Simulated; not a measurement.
Input and command of a calculation (plane waves; scalar-relativistic PAW potentials unless the input names others):

```yaml
crystal:
  lattice:
    - [3.41634, 0.0, 0.0]
    - [0.0, 3.41634, 0.0]
    - [0.0, 0.0, 3.41634]
  atoms:
    - { symbol: Li, position: [0.5, 0.5, 0.5] }
    - { symbol: Pb, position: [0.0, 0.0, 0.0] }
basis:
  ecutwfc: 420
kpoints:
  mp_grid: { grid: [14, 14, 14] }
hamiltonian:
  xc: pbesol
scf:
  occupations: { method: fermi_dirac, width: 1.0 }
  max_iter: 50
output:
  forces: true
  eigenvalues: true
  stress: true
```

```bash
dft run input.yaml --threads 1 --pin off --max-ram 1228MiB --backend cpu --events-out ev --progress --plain --runs-dir out
```

Abridged log:
```
Basis set: ecut = 420 eV, 751 PW (Γ), exchange–correlation on 48×48×48 points (8 copies of the dense FFT grid, shifted against one another)
Bands: 18, of which v1, the nominal top of the filled ones, is band 9 counted from 1 (8 counted from 0)
Symmetry: 48 space group operations
k-points: 120 of 2744
SCF iter   1: F=—  HF=-11959.600279 eV  |F-HF|=—  |Δ(HF+E_count)|=         —  Δρ=2.56e-3  dr2=1.19e-3  ethr=1.77e-3  ⟨swp⟩=5.0  Hψ=10689  notcnv=0
SCF iter   2: F=—  HF=-11959.599255 eV  |F-HF|=—  |Δ(HF+E_count)|=   1.02e-3  Δρ=1.45e-3  dr2=5.17e-4  ethr=7.00e-6  ⟨swp⟩=2.5  Hψ=4460  notcnv=0
SCF iter   3: F=—  HF=-11959.599260 eV  |F-HF|=—  |Δ(HF+E_count)|=   4.86e-6  Δρ=6.72e-4  dr2=2.82e-4  ethr=3.04e-6  ⟨swp⟩=2.0  Hψ=3243  notcnv=0
SCF iter   4: F=—  HF=-11959.599127 eV  |F-HF|=—  |Δ(HF+E_count)|=   1.33e-4  Δρ=1.83e-4  dr2=1.69e-5  ethr=1.66e-6  ⟨swp⟩=2.8  Hψ=3295  notcnv=0
SCF iter   5: F=—  HF=-11959.599115 eV  |F-HF|=—  |Δ(HF+E_count)|=   1.22e-5  Δρ=1.79e-5  dr2=1.89e-7  ethr=9.95e-8  ⟨swp⟩=2.8  Hψ=3727  notcnv=0
SCF iter   6: F=-11959.599115 eV  HF=-11959.599115 eV  |F-HF|=3.91e-8  |Δ(HF+E_count)|=   1.42e-8  Δρ=7.85e-6  dr2=4.24e-8  ethr=5.88e-10  ⟨swp⟩=6.6  Hψ=9523  notcnv=0
SCF 1 converged in 6 iterations: F = -11959.599115 eV  dr2 = 4.24e-8
SCF converged after 6 iterations
Free energy (F): -11959.599115 eV
Harris-Foulkes:  -11959.599115 eV  (|F-HF|=3.91e-8)
Internal energy: -11957.315727 eV  (E = F + TS)
E sigma→0 (E₀):  -11958.457421 eV
Entropy (-TS):   -2.283388 eV (-1141.694 meV/atom)
Fermi energy:    9.469169 eV
--- Forces (eV/Å), atoms counted from 1 ---
  atom   1  Li     0.00000000     0.00000000     0.00000000
  atom   2  Pb     0.00000000     0.00000000     0.00000000
--- Stress (GPa, compression-positive) ---
        7.683543       0.000000       0.000000
        0.000000       7.683543       0.000000
        0.000000       0.000000       7.683543
  P = ⅓ Tr σ = 7.6835 GPa (76.835 kbar)
```

Problem. What should be changed?

Solution. The fault is a smearing of electronvolts (scf.occupations: {"method": "gaussian", "width": 0.15} → {"method": "fermi_dirac", "width": 1.0}, the first being the value of the sound run). Setting it back cures it. The run converged all the same, with an energy at zero smearing 19.70 meV/atom above the reference's, pressure 7.68 GPa, largest force 0.000 eV/Å, no gap on the mesh, so convergence alone doesn't show that an input is right. A reference run from the same start on usual settings converged with pressure 3.59 GPa, largest force 0.000 eV/Å, no gap on the mesh.

Cost: 3 timed runs behind this (inputs of 2 atoms) took 1.6 to 3.7 s of wall time each, on one thread of Arm Neoverse V1 (where recorded). Some hosts were shared, so the times are rough. The program was a development build.
